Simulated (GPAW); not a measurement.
# Cr2C (P-3m1) in GPAW: notebook

Aim: see how the results for Cr2C move with the level of theory and the settings. Levels: PBEsol, PBEsol+U. Tasks: band structure.

Everything below comes from runs of GPAW 26.7.0. Logs are shortened: lines on timing, memory, paths and dates and some standing lists are left out, and cuts for length are marked. The log counts tension as positive stress, the text compression.

## Step 1: Starting point

It takes space group P-3m1 (No. 164, trigonal). Conventional cell: a = 2.816 Å, b = 2.816 Å, c = 4.231 Å, α = 90.00°, β = 90.00°, γ = 120.00°. Around Cr (site symmetry 3m) lie 3 C at 1.95 Å. C (site symmetry -3m) has 6 Cr at 1.95 Å as nearest neighbours.

The cell comes from a database or a generator and needn't be the stable form of this composition.

## Step 2: Band structure, PBEsol, collinear spin, ferromagnetic start

run.py reads:

```python
from ase import Atoms
from ase.dft.bandgap import bandgap
from ase.io import write
from ase.units import GPa
from gpaw import GPAW, PW, setup_paths

setup_paths.insert(0, '.')

atoms = Atoms(['Cr', 'Cr', 'C'],
              cell=[[2.815536182, 0.0, 0.0],
                    [-1.407768091, 2.4383258589, 0.0],
                    [0.0, 0.0, 4.23091597]],
              scaled_positions=[[0.3333333333, 0.6666666667, 0.7532927],
                                [0.6666666667, 0.3333333333, 0.2467073],
                                [0.0, 0.0, 0.5]],
              pbc=True)
atoms.set_initial_magnetic_moments([3.0, 3.0, 0.0])

calc = GPAW(mode=PW(800),
            xc='PBEsol',
            kpts={'size': (8, 8, 5), 'gamma': True},
            occupations={'name': 'fermi-dirac', 'width': 0.05},
            nbands=20,
            convergence={'density': 1e-05, 'energy': 1e-05},
            maxiter=150,
            txt='gpaw.txt')
atoms.calc = calc
energy = atoms.get_potential_energy()
forces = atoms.get_forces()
stress = atoms.get_stress()
calc.write('gs.gpw')
write('result.traj', atoms)
print(f'Energy: {energy:.6f} eV')
print('Forces (eV/A):')
print(forces.round(4))
print('Stress (GPa):', (stress / GPa).round(3))
print('Moments:', calc.get_magnetic_moments().round(3))
print('Fermi level:', round(calc.get_fermi_level(), 4), 'eV')
print(f'Gap: {bandgap(calc)[0]:.4f} eV, direct: {bandgap(calc, direct=True)[0]:.4f} eV')

path = atoms.cell.bandpath('GMKGALHA,LM,KH', npoints=80, eps=1e-4)
bs_calc = calc.fixed_density(kpts=path, symmetry='off', nbands=30,
                             convergence={'bands': 'CBM+6.0', 'eigenstates': 1e-6}, txt='bands.txt')
bs = bs_calc.band_structure()
bs.write('bs.json')
print(f'Gap on the path: {bandgap(bs_calc)[0]:.4f} eV')
```

Potentials or basis: PAW data sets generated in the run's folder for this functional, pw.

Launch:

```sh
> gpaw-setup -f PBEsol C Cr
> OMP_NUM_THREADS=1 python run.py
```

gpaw.txt:

```text
__  _  _
 | _ |_)|_||  |
 |__||  | ||/\| - 26.7.0

Input parameters:
  mode=PW(ecut=800.0),
  convergence={'density': 1e-05, 'energy': 1e-05},
  kpts=MonkhorstPack(size=(8, 8, 5), gamma=True),
  maxiter=150,
  nbands=20,
  occupations=Occupations(name='fermi-dirac', width=0.05),
  xc=XC(name='PBEsol')

Diagonalizing LCAO Hamiltonian
Converting LCAO to pw mode

        Cr

       C
           Cr

Atoms  # Å, Bohr magnetons
|   | symbol |         x |        y |        z |    initial magnetic moments |
|---|--------|-----------|----------|----------|-----------------------------|
| 0 |     Cr | -0.000000 | 1.625551 | 3.187118 | ( 0.0000,  0.0000,  3.0000) |
| 1 |     Cr |  1.407768 | 0.812775 | 1.043798 | ( 0.0000,  0.0000,  3.0000) |
| 2 |      C |  0.000000 | 0.000000 | 2.115458 | ( 0.0000,  0.0000,  0.0000) |

Unit cell  # Å
| periodic |         x |        y |        z |  lengths |     angles |
|----------|-----------|----------|----------|----------|------------|
|      yes |  2.815536 | 0.000000 | 0.000000 | 2.815536 |  90.000000 |
|      yes | -1.407768 | 2.438326 | 0.000000 | 2.815536 |  90.000000 |
|      yes |  0.000000 | 0.000000 | 4.230916 | 4.230916 | 120.000000 |

Number of symmetries: 12
Symmetry operations  # r_c * U_cc + t_c -> r_c
|    | kind |            matrix            |
|----|------|------------------------------|
|  0 |  σ   |  1, 1, 0,  0,-1, 0,  0, 0, 1 |
|  1 |  S6  |  1, 1, 0, -1, 0, 0,  0, 0,-1 |
|  2 |  E   |  1, 0, 0,  0, 1, 0,  0, 0, 1 |
|  3 |  C2  |  1, 0, 0, -1,-1, 0,  0, 0,-1 |
|  4 |  C2  |  0, 1, 0,  1, 0, 0,  0, 0,-1 |
|  5 |  C3  |  0, 1, 0, -1,-1, 0,  0, 0, 1 |
|  6 |  S6  |  0,-1, 0,  1, 1, 0,  0, 0,-1 |
|  7 |  σ   |  0,-1, 0, -1, 0, 0,  0, 0, 1 |
|  8 |  σ   | -1, 0, 0,  1, 1, 0,  0, 0, 1 |
|  9 |  i   | -1, 0, 0,  0,-1, 0,  0, 0,-1 |
| 10 |  C3  | -1,-1, 0,  1, 0, 0,  0, 0, 1 |
| 11 |  C2  | -1,-1, 0,  0, 1, 0,  0, 0,-1 |

BZ-sampling:
  Number of BZ points: 320
  Number of IBZ points: 40

  Monkhorst-Pack size: [8, 8, 5]
  Monkhorst-Pack shift: [0.0625, 0.0625, 0.0]

K-points  # in reciprocal-cell coordinates
|     |                                coordinates |     weight |
|-----|--------------------------------------------|------------|
|   0 | (  0.00000000,   0.00000000,   0.00000000) | 0.00312500 |
|   1 | (  0.00000000,   0.00000000,   0.20000000) | 0.00625000 |
|   2 | (  0.00000000,   0.00000000,   0.40000000) | 0.00625000 |
|   3 | (  0.12500000,   0.00000000,  -0.40000000) | 0.01875000 |
|   4 | (  0.12500000,   0.00000000,  -0.20000000) | 0.01875000 |
|   5 | (  0.12500000,   0.00000000,   0.00000000) | 0.01875000 |
|   6 | (  0.12500000,   0.00000000,   0.20000000) | 0.01875000 |
|   7 | (  0.12500000,   0.00000000,   0.40000000) | 0.01875000 |
|   8 | (  0.25000000,  -0.12500000,   0.00000000) | 0.01875000 |
|   9 | (  0.25000000,  -0.12500000,   0.20000000) | 0.03750000 |
| ... |                                            |            |
|  39 | (  0.50000000,   0.50000000,   0.40000000) | 0.01875000 |

Plane wave coefficients: 1519
Cutoff: 800.0 eV

Spin-components: 2 (collinear spins)
Bands:           20
Projectors:      17
Spin-degeneracy: 1
Datatype:        complex128

Parallelization:
  kpt:    1
  domain: 1
  band:   1

Density:
  Valence electrons: 16.0
  Components: 2
  Grid points: [20 20 28]
  Charge: 0.0  # |e|

Potential:
  Grid points: [20 20 28]

species:
  Cr:
    name:    Chromium
    Z:       24.0
    valence: 6
    core:    18
    charge:  0.0  # [|e|]
    compensation charges:
      type: gauss
      rc: 0.35  # [Å]
      lmax: 2
    cutoffs:
      filter: 2.14  # [Å]
      core: 3.04  # [Å]
    projectors
    | kind |    occ | energy [eV] | rcut [Å] |
    |------|--------|-------------|----------|
    |   4s |  1.000 |      -4.015 |    1.164 |
    |   4p |  0.000 |      -0.955 |    1.217 |
    |   3d |  5.000 |      -2.928 |    1.111 |
    |    s |        |      23.196 |    1.164 |
    |    p |        |      26.257 |    1.217 |
    |    d |        |      24.283 |    1.111 |

    Using partial waves for Cr as LCAO basis

  C:
    name:    Carbon
    Z:       6.0
    valence: 4
    core:    2
    charge:  0.0  # [|e|]
    compensation charges:
      type: gauss
      rc: 0.20  # [Å]
      lmax: 2
    cutoffs:
      filter: 1.14  # [Å]
      core: 1.14  # [Å]
    projectors
    | kind |    occ | energy [eV] | rcut [Å] |
    |------|--------|-------------|----------|
    |   2s |  2.000 |     -13.648 |    0.635 |
    |   2p |  2.000 |      -5.232 |    0.635 |
    |    s |        |      13.563 |    0.635 |
    |    p |        |      21.979 |    0.635 |
    |    d |        |       0.000 |    0.635 |

    Using partial waves for C as LCAO basis

Reference energy: -58129.210187  # eV

eigensolver:
  PPCG
  Converge bands: occupied
  niter=2

density mixing:
  MSR1-Mixer
  Pratt-step length: 0.05
  Maximum mixing coefficient: 0.75
  Old densities: 10
  SVD Regularization: 0.005
  Good broyden scale: 1.0
  Trust region scale: 1.0
  Backstep threshold: 4.0
  History deletion threshold: 6.0
  Fourier metric: weight=20.0, sigma=0.015

occupation numbers:
  Fermi-Dirac:
    width: 0.0500  # eV

poisson solver:
  ecut: 6400.0  # eV

xc functional:
  name: PBEsol with 2 nearest neighbor stencil

convergence criteria:
- Maximum integral of absolute [dens]ity change: 1e-05 electrons / valence electron
- Maximum [total energy] change in last 3 cyles: 1e-05 eV / valence electron
- Maximum integral of absolute [eigenst]ate change: 4e-08 eV^2 / valence electron
maximum number of iterations: 150

SCF iterations
|iter     | |      energy | eigst |  dens |  magmom |
|---------|-|-------------|-------|-------|---------|
|iter:   1| |  -29.788353 | +0.24 |       |  +5.9865|
|iter:   2| |  -29.356827 | -1.42 | -0.44 |  +5.8076|
|iter:   3| |  -29.282399 | -0.91 | -0.48 |  +4.0492|
|iter:   4| |  -29.667667 | -1.47 | -0.77 |  +2.7699|
|iter:   5| |  -29.913772 | -1.83 | -0.95 |  +0.9427|
|iter:   6| |  -29.963562 | -2.25 | -1.39 |  -0.1423|
|iter:   7| |  -29.982545 | -2.61 | -1.48 |  -0.0701|
|iter:   8| |  -29.985236 | -3.53 | -1.91 |  -0.0040|
|iter:   9| |  -29.985537 | -4.31 | -2.45 |  -0.0005|
|iter:  10| |  -29.985565 | -5.37 | -3.11 |  +0.0018|
|iter:  11| |  -29.985569c| -6.27 | -3.69 |  +0.0011|
|iter:  12| |  -29.985570c| -6.99 | -4.12 |  +0.0002|
|iter:  13| |  -29.985570c| -7.64c| -4.92 |  +0.0000|
|iter:  14| |  -29.985570c| -8.05c| -5.33c|  -0.0000|

Converged in 14 steps
Energy contributions relative to reference atoms: (reference = -58129.210187)

Energy contributions:
  Kinetic:         -24.995402
  Coulomb:          12.672149
  Zero:              0.574391
  External:          0.000000
  Xc:              -18.226527
  Entropy:          -0.020362
  Spinorbit:         0.000000
  ----------------------------
  Free energy:     -29.995751
  Extrapolated:    -29.985570

dipole moment: (-2.797604, -4.845593, 0.000047)  # |e|*Ang

Total magnetic moment: (0.000000, 0.000000, -0.000001)

Local magnetic moments
|        x |        y |        z |
|----------|----------|----------|
| 0.000000 | 0.000000 | 0.000003 |  # Cr   0
| 0.000000 | 0.000000 | 0.000003 |  # Cr   1
| 0.000000 | 0.000000 | 0.000001 |  # C    2

Fermi level: 11.233
Eigenvalues  # (at kpt = [0.000, 0.000, 0.000])
| band index |      eig [eV] | occ [0-1] |      eig [eV] | occ [0-1] |
|------------|---------------|-----------|---------------|-----------|
|          0 |        -2.415 |     1.000 |        -2.415 |     1.000 |
|        ... |               |           |               |           |
|          2 |         7.371 |     1.000 |         7.371 |     1.000 |
|          3 |         7.371 |     1.000 |         7.371 |     1.000 |
|          4 |         8.911 |     1.000 |         8.911 |     1.000 |
|          5 |        10.379 |     1.000 |        10.379 |     1.000 |
|          6 |        10.379 |     1.000 |        10.379 |     1.000 |
|          7 |        10.420 |     1.000 |        10.420 |     1.000 |
|          8 |        10.465 |     1.000 |        10.465 |     1.000 |
|          9 |        10.465 |     1.000 |        10.465 |     1.000 |
|         10 |        11.613 |     0.001 |        11.613 |     0.001 |
|         11 |        11.613 |     0.001 |        11.613 |     0.001 |
|         12 |        13.743 |     0.000 |        13.743 |     0.000 |
|         13 |        17.368 |     0.000 |        17.368 |     0.000 |
|         14 |        17.368 |     0.000 |        17.368 |     0.000 |
|         15 |        22.094 |     0.000 |        22.100 |     0.000 |
|         16 |        22.342 |     0.000 |        22.342 |     0.000 |
|         17 |        22.342 |     0.000 |        22.342 |     0.000 |
|        ... |               |           |               |           |
|         19 |        22.453 |     0.000 |        23.004 |     0.000 |

No gap
No difference between direct/indirect transitions

Forces  # eV/Ang
|        x |        y |        z |
|----------|----------|----------|
| -0.00000 |  0.00000 |  0.11733 |  # Cr   0
|  0.00000 |  0.00000 | -0.11733 |  # Cr   1
| -0.00000 | -0.00000 |  0.00000 |  # C    2

Stress tensor  # eV/Ang^3
|         x |         y |        z |
|-----------|-----------|----------|
|  0.005007 | -0.000000 | 0.000000 |
| -0.000000 |  0.005007 | 0.000000 |
|  0.000000 |  0.000000 | 0.015248 |

# Writing to gs.gpw (mode='')
```

Wall time 1.7 min (1 thread of Arm Neoverse V2, shared host); peak memory 0.38 GiB.

What came out:

```yaml
Free_energy: -29.9958 eV
Pressure: -1.3 GPa
Largest_force: 0.117 eV/Å
Band_gap_along_the_path: none (metal or under the smearing width)
Net_moment: 0.00 μB per cell
```

Forces on the atoms (eV/Å):
```
Cr   0.000  0.000  0.117
Cr   0.000  0.000 -0.117
C    0.000  0.000  0.000
```

Stress tensor (GPa, compression positive):
```
-0.80  0.00  0.00
 0.00 -0.80  0.00
 0.00  0.00 -2.44
```

Levels at the corners of the path, in eV from the Fermi level:
Spin up:
```
point  band 5  band 6  band 7  band 8  band 9  band 10  band 11  band 12
    Γ   -2.32   -0.85   -0.85   -0.81   -0.77    -0.77     0.38     0.38
    M   -3.69   -2.36   -0.98    0.68    1.05     1.39     1.88     1.93
    K   -2.93   -2.27   -2.27    0.97    0.97     1.11     1.65     1.65
    Γ   -2.32   -0.85   -0.85   -0.81   -0.77    -0.77     0.38     0.38
    A   -1.90   -1.50   -1.45   -1.45    0.36     0.36     0.72     0.72
    L   -2.70   -1.92   -1.14   -0.35    0.63     0.84     1.08     1.57
    H   -1.79   -1.78   -1.78   -0.27    0.44     0.44     2.19     2.19
    A   -1.90   -1.50   -1.45   -1.45    0.36     0.36     0.72     0.72
    L   -2.70   -1.92   -1.14   -0.35    0.63     0.84     1.08     1.57
    M   -3.69   -2.36   -0.98    0.68    1.05     1.39     1.88     1.93
    K   -2.93   -2.27   -2.27    0.97    0.97     1.11     1.65     1.65
    H   -1.79   -1.78   -1.78   -0.27    0.44     0.44     2.19     2.19
```
Spin down:
```
point  band 4  band 5  band 6  band 7  band 8  band 9  band 10  band 11  band 12  band 13
    Γ   -3.86   -2.32   -0.85   -0.85   -0.81   -0.77    -0.77     0.38     0.38     2.51
    M   -4.33   -3.69   -2.36   -0.98    0.68    1.05     1.39     1.88     1.93     2.34
    K   -4.13   -2.93   -2.27   -2.27    0.97    0.97     1.11     1.65     1.65     2.43
    Γ   -3.86   -2.32   -0.85   -0.85   -0.81   -0.77    -0.77     0.38     0.38     2.51
    A   -4.12   -1.90   -1.50   -1.45   -1.45    0.36     0.36     0.72     0.72     4.46
    L   -3.97   -2.70   -1.92   -1.14   -0.35    0.63     0.84     1.08     1.57     2.24
    H   -4.71   -1.79   -1.78   -1.78   -0.27    0.44     0.44     2.19     2.19     3.75
    A   -4.12   -1.90   -1.50   -1.45   -1.45    0.36     0.36     0.72     0.72     4.46
    L   -3.97   -2.70   -1.92   -1.14   -0.35    0.63     0.84     1.08     1.57     2.24
    M   -4.33   -3.69   -2.36   -0.98    0.68    1.05     1.39     1.88     1.93     2.34
    K   -4.13   -2.93   -2.27   -2.27    0.97    0.97     1.11     1.65     1.65     2.43
    H   -4.71   -1.79   -1.78   -1.78   -0.27    0.44     0.44     2.19     2.19     3.75
```

Caveat: the starting moments collapsed, and a magnetic state may lie lower.

## Step 3: Band structure, PBEsol+U, collinear spin, ferromagnetic start

Changes to run.py since step 2:

```diff
@@ -22,2 +22,3 @@
             occupations={'name': 'fermi-dirac', 'width': 0.05},
+            setups={'Cr': ':d,1.0'},
             nbands=20,
```

Potentials or basis: PAW data sets generated in the run's folder for this functional, pw.

Launch:

```sh
> gpaw-setup -f PBEsol C Cr
> OMP_NUM_THREADS=1 python run.py
```

Run time: 2 min. Hardware: 1 thread of Arm Neoverse V2, shared host; peak memory 0.38 GiB.

The run converged. Its results:

- Free energy: -27.5332 eV
- Pressure: -1.2 GPa
- Largest force: 0.155 eV/Å
- Band gap along the path: none (metal or under the smearing width)
- Net moment: 0.00 μB per cell

Forces on the atoms (eV/Å):
```
Cr   0.000  0.000  0.155
Cr   0.000  0.000 -0.155
C    0.000  0.000  0.000
```

Stress tensor (GPa, compression positive):
```
-0.62  0.00  0.00
 0.00 -0.62  0.00
 0.00  0.00 -2.46
```

Levels at the corners of the path, in eV from the Fermi level:
Spin up:
```csv
point,band 4,band 5,band 6,band 7,band 8,band 9,band 10,band 11,band 12,band 13
Γ,-3.90,-2.34,-0.92,-0.92,-0.77,-0.73,-0.73,0.41,0.41,2.53
M,-4.37,-3.66,-2.38,-0.99,0.73,0.99,1.43,1.89,1.97,2.36
K,-4.16,-2.91,-2.32,-2.32,1.02,1.02,1.13,1.67,1.67,2.39
Γ,-3.90,-2.34,-0.92,-0.92,-0.77,-0.73,-0.73,0.41,0.41,2.53
A,-4.17,-1.86,-1.48,-1.40,-1.40,0.27,0.27,0.76,0.76,4.46
L,-4.01,-2.67,-1.95,-1.15,-0.43,0.65,0.88,1.12,1.60,2.26
H,-4.72,-1.82,-1.82,-1.82,-0.22,0.47,0.47,2.22,2.22,3.67
A,-4.17,-1.86,-1.48,-1.40,-1.40,0.27,0.27,0.76,0.76,4.46
L,-4.01,-2.67,-1.95,-1.15,-0.43,0.65,0.88,1.12,1.60,2.26
M,-4.37,-3.66,-2.38,-0.99,0.73,0.99,1.43,1.89,1.97,2.36
K,-4.16,-2.91,-2.32,-2.32,1.02,1.02,1.13,1.67,1.67,2.39
H,-4.72,-1.82,-1.82,-1.82,-0.22,0.47,0.47,2.22,2.22,3.67
```
Spin down:
```csv
point,band 4,band 5,band 6,band 7,band 8,band 9,band 10,band 11,band 12,band 13
Γ,-3.90,-2.34,-0.92,-0.92,-0.77,-0.73,-0.73,0.41,0.41,2.53
M,-4.37,-3.66,-2.38,-0.99,0.73,0.99,1.43,1.89,1.97,2.36
K,-4.16,-2.91,-2.32,-2.32,1.02,1.02,1.13,1.67,1.67,2.39
Γ,-3.90,-2.34,-0.92,-0.92,-0.77,-0.73,-0.73,0.41,0.41,2.53
A,-4.17,-1.86,-1.48,-1.40,-1.40,0.27,0.27,0.76,0.76,4.46
L,-4.01,-2.67,-1.95,-1.15,-0.43,0.65,0.88,1.12,1.60,2.26
H,-4.72,-1.82,-1.82,-1.82,-0.22,0.47,0.47,2.22,2.22,3.67
A,-4.17,-1.86,-1.48,-1.40,-1.40,0.27,0.27,0.76,0.76,4.46
L,-4.01,-2.67,-1.95,-1.15,-0.43,0.65,0.88,1.12,1.60,2.26
M,-4.37,-3.66,-2.38,-0.99,0.73,0.99,1.43,1.89,1.97,2.36
K,-4.16,-2.91,-2.32,-2.32,1.02,1.02,1.13,1.67,1.67,2.39
H,-4.72,-1.82,-1.82,-1.82,-0.22,0.47,0.47,2.22,2.22,3.67
```

Caveat: the starting moments collapsed, and a magnetic state may lie lower; the U is typed as a test and isn't derived for this compound. The state reached can hang on the start; a lower one may exist.

## Step 4: Band structure, PBEsol+U, collinear spin, ferromagnetic start

Changes to run.py since step 3:

```diff
@@ -22,3 +22,3 @@
             occupations={'name': 'fermi-dirac', 'width': 0.05},
-            setups={'Cr': ':d,1.0'},
+            setups={'Cr': ':d,2.0'},
             nbands=20,
```

Launch:

```sh
> gpaw-setup -f PBEsol C Cr
> OMP_NUM_THREADS=1 python run.py
```

Run time: 4.3 min. Hardware: 1 thread of Arm Neoverse V2, shared host; peak memory 0.38 GiB.

It converged, with:

| Item | Value |
| --- | --- |
| Free energy | -25.0911 eV |
| Pressure | -0.9 GPa |
| Largest force | 0.183 eV/Å |
| Band gap along the path | none (metal or under the smearing width) |
| Net moment | 0.00 μB per cell |

Forces in eV/Å, atoms in the order of the input:
```
Cr   0.000  0.000  0.183
Cr   0.000  0.000 -0.183
C    0.000  0.000  0.000
```

Stress tensor (GPa, compression positive):
```
-0.32  0.00  0.00
 0.00 -0.32  0.00
 0.00  0.00 -2.19
```

Levels at the corners of the path, in eV from the Fermi level:
Spin up:
| point | band 6 | band 7 | band 8 | band 9 | band 10 | band 11 |
| --- | --- | --- | --- | --- | --- | --- |
| Γ | -1.06 | -1.06 | -0.69 | -0.65 | -0.65 | 0.46 |
| M | -2.42 | -1.00 | 0.80 | 0.85 | 1.50 | 1.92 |
| K | -2.39 | -2.39 | 1.10 | 1.10 | 1.16 | 1.69 |
| Γ | -1.06 | -1.06 | -0.69 | -0.65 | -0.65 | 0.46 |
| A | -1.45 | -1.32 | -1.32 | 0.13 | 0.13 | 0.82 |
| L | -2.01 | -1.18 | -0.55 | 0.70 | 0.95 | 1.19 |
| H | -1.88 | -1.88 | -0.14 | 0.53 | 0.53 | 2.27 |
| A | -1.45 | -1.32 | -1.32 | 0.13 | 0.13 | 0.82 |
| L | -2.01 | -1.18 | -0.55 | 0.70 | 0.95 | 1.19 |
| M | -2.42 | -1.00 | 0.80 | 0.85 | 1.50 | 1.92 |
| K | -2.39 | -2.39 | 1.10 | 1.10 | 1.16 | 1.69 |
| H | -1.88 | -1.88 | -0.14 | 0.53 | 0.53 | 2.27 |
Spin down:
```tsv
point	band 6	band 7	band 8	band 9	band 10	band 11
Γ	-1.06	-1.06	-0.69	-0.65	-0.65	0.46
M	-2.42	-1.00	0.80	0.85	1.50	1.92
K	-2.39	-2.39	1.10	1.10	1.16	1.69
Γ	-1.06	-1.06	-0.69	-0.65	-0.65	0.46
A	-1.45	-1.32	-1.32	0.13	0.13	0.82
L	-2.01	-1.18	-0.55	0.70	0.95	1.19
H	-1.88	-1.88	-0.14	0.53	0.53	2.27
A	-1.45	-1.32	-1.32	0.13	0.13	0.82
L	-2.01	-1.18	-0.55	0.70	0.95	1.19
M	-2.42	-1.00	0.80	0.85	1.50	1.92
K	-2.39	-2.39	1.10	1.10	1.16	1.69
H	-1.88	-1.88	-0.14	0.53	0.53	2.27
```

Caveat: the starting moments collapsed, and a magnetic state may lie lower; the U is typed as a test and isn't derived for this compound. The state reached can hang on the start; a lower one may exist.

[end of part 1 of 2]
